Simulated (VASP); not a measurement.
# SiGe: relaxation of the atoms with BLYP+D4

Crystal: SiGe.

```
Ge Si
1.0
     3.87276    0.01844   -0.02170
    -1.92041    3.33097    0.05951
    -0.03585    0.09283    6.58544
Ge Si
2 2
Direct
  0.33333 0.66667 0.00039
  0.66667 0.33333 0.50039
  0.33333 0.66667 0.37461
  0.66667 0.33333 0.87461
```

The cell comes from a database or a generator and needn't be the stable form of this composition.

The cell isn't the ideal one: cell strained at random at fixed volume.

```yaml
Program: VASP 6.6.1
Task: relaxation of the atoms
Functional: BLYP
Dispersion: D4
Potentials_or_basis: VASP PAW PBE potentials, release 64 (Ge, Si)
Cutoff: 500 eV
k_mesh: 8 × 8 × 4
Occupations: gaussian, width 0.05 eV
Spin: no spin polarisation
Further_INCAR_settings: ALGO = Normal; EDIFF = 1e-05; IBRION = 2; EDIFFG = -0.01; NSW = 40
```

* Energy gained by relaxing: 3.3 meV/atom
* Ionic steps: 5
* Pressure after relaxing: 1.7 GPa
* Largest force after relaxing: 0.010 eV/Å
* Band gap on the k mesh: 0.39 eV, indirect (least direct gap 0.78 eV)
* Dispersion energy per atom: -0.628 eV

Forces on the atoms (eV/Å):
```
Ge   0.001  0.001 -0.010
Ge  -0.001  0.001 -0.009
Si   0.002  0.000  0.009
Si  -0.002 -0.002  0.010
```

Stress tensor (GPa, compression positive):
```
 3.10 -0.59  0.49
-0.59  3.60 -1.28
 0.49 -1.28 -1.58
```

Step by step:
```
step  energy change (eV)  largest force (eV/Å)  pressure (GPa)
   1              0.0000                0.4084            1.92
   2             -0.0125                0.0873            1.69
   3             -0.0131                0.0266            1.72
   4             -0.0131                0.0282            1.71
   5             -0.0131                0.0099            1.71
```

Final structure:
```
CELL_PARAMETERS angstrom
3.87276 0.01844 -0.02170
-1.92041 3.33097 0.05951
-0.03585 0.09283 6.58544
ATOMIC_POSITIONS crystal
Ge 0.33183 0.66392 0.00257
Ge 0.66743 0.33153 0.50257
Si 0.33260 0.66849 0.37243
Si 0.66814 0.33606 0.87243
```

Levels at points of the mesh, in eV from the valence-band top:
```csv
k point,band 6,band 7,band 8,band 9,band 10,band 11
"(0.00, 0.00, 0.00)",-0.66,-0.12,0.00,0.78,0.96,2.14
"(0.50, 0.00, 0.00)",-3.08,-3.03,-1.55,0.74,1.96,3.13
"(0.00, 0.50, 0.00)",-3.14,-3.05,-1.65,0.62,1.86,3.06
"(0.50, 0.50, 0.00)",-3.15,-3.05,-1.66,0.60,1.83,3.06
"(0.00, 0.00, 0.50)",-0.99,-0.88,-0.87,1.49,1.49,3.15
"(0.50, 0.00, 0.50)",-2.81,-2.43,-2.43,0.61,0.65,1.92
"(0.00, 0.50, 0.50)",-2.70,-2.54,-2.52,0.49,0.67,1.79
"(0.50, 0.50, 0.50)",-2.72,-2.55,-2.53,0.50,0.64,1.80
```

It took 3.7 min on 1 thread of AMD EPYC 7R13 Processor (Zen 3) (shared host), peak memory 0.24 GiB.

Caveat: the PAW data sets were made with another functional, which shifts forces and pressure a little. A k mesh can miss the band edges.
